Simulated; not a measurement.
# How much does the functional matter for the cell of RhPb₂?

The starting cell is an entry of the Crystallography Open Database (1972):

```yaml
crystal:
  lattice:
    - [-3.33700, 3.33700, 2.91550]
    - [3.33700, -3.33700, 2.91550]
    - [3.33700, 3.33700, -2.91550]
  atoms:
    - { symbol: Rh, position: [0.25000, 0.25000, 0.00000] }
    - { symbol: Rh, position: [0.75000, 0.75000, 0.00000] }
    - { symbol: Pb, position: [0.66600, 0.16600, 0.83200] }
    - { symbol: Pb, position: [0.16600, 0.33400, 0.50000] }
    - { symbol: Pb, position: [0.33400, 0.83400, 0.16800] }
    - { symbol: Pb, position: [0.83400, 0.66600, 0.50000] }
```

Atoms and cell were relaxed at zero pressure with plane-wave PAW DFT (one set of PAW datasets, made under PBE, for all functionals; 420 eV; 7×7×7 Γ-centred mesh, fermi-dirac occupations of width 0.100 eV; no spin polarisation, no spin-orbit coupling, no dispersion correction), keeping the symmetry (I4/mcm, No. 140).

Problem. What cells and energies do LDA, PBEsol, PBE give?

Solution. The relaxed conventional cells:

| functional | a (Å) | c (Å) | volume (Å³/atom) | formation energy (eV/atom) |
| --- | --- | --- | --- | --- |
| LDA | 6.610 | 5.779 | 21.04 | -0.090 |
| PBEsol | 6.676 | 5.825 | 21.64 | -0.079 |
| PBE | 6.803 | 5.936 | 22.89 | -0.056 |
| the entry | 6.674 | 5.831 | 21.64 | – |

LDA gives the smallest volume and PBE the largest, 8.8 % more, the usual order, since LDA overbinds and PBE's gradient terms loosen the lattice. Against the entry's volume: LDA -2.8 %, PBEsol -0.0 %, PBE +5.8 %; PBEsol comes nearest. The formation energies span 0.03 eV an atom, lowest under LDA.

Caveats: each relaxation keeps the start's symmetry, so a distorted cell may lie lower; computed cells are at 0 K with fixed nuclei, while the entry holds thermal expansion, often some tenths of a per cent in volume and more in soft crystals; no spin-orbit coupling, which moves formation energies of heavy elements; formation energies are at zero smearing against the elements' usual phases under the same functional, gases as free molecules, uncorrected.

Time and hardware: 4 timed runs behind this (inputs of 6 atoms) took 39 to 49 s of wall time each, on 2 threads of Arm Neoverse V1. Launch command: `dft run input.yaml --threads 2 --pin off --max-ram 5632MiB --backend cpu --events-out ev --progress --plain --runs-dir out`. The hosts were shared, so the times are rough. The program was a development build.
